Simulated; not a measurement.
Crystal: YCo5.

```
Y Co
1.0
     4.94200    0.00000    0.00000
    -2.47100    4.27990    0.00000
     0.00000    0.00000    3.97600
Y Co
1 5
Direct
  0.00000 0.00000 0.00000
  0.00000 0.50000 0.50000
  0.50000 0.50000 0.50000
  0.50000 0.00000 0.50000
  0.66667 0.33333 0.00000
  0.33333 0.66667 0.00000
```

Program: an electronic-structure code. Alike in all runs: task single point; level PBE; potentials or basis built-in PAW; spin collinear, ferromagnetic start; cell as given; k mesh 5 × 5 × 6; cutoff (eV) 420; smearing fermi-dirac 0.05 eV.

Order these runs on this cell by their pressure, lowest first.
A. fixed moment (μB) 2.5
B. fixed moment (μB) 20.0
C. fixed moment (μB) 7.5
D. fixed moment (μB) 10.0
E. fixed moment (μB) 15.0

A (-8.1 GPa), C (-1.7 GPa), D (3.4 GPa), E (16.6 GPa), B (39.4 GPa).

Caveats: the total moment is fixed, so each spin has its own Fermi level; the thresholds are loose for stress; the pressure on the cell as given is tens of GPa (some runs).

Cost: 5 timed runs behind this (PBE single point; inputs of 6 atoms) took 11 to 16 s of wall time each (median 12 s), on 2 threads of Arm Neoverse V1. The hosts were shared, and the program was a development build.
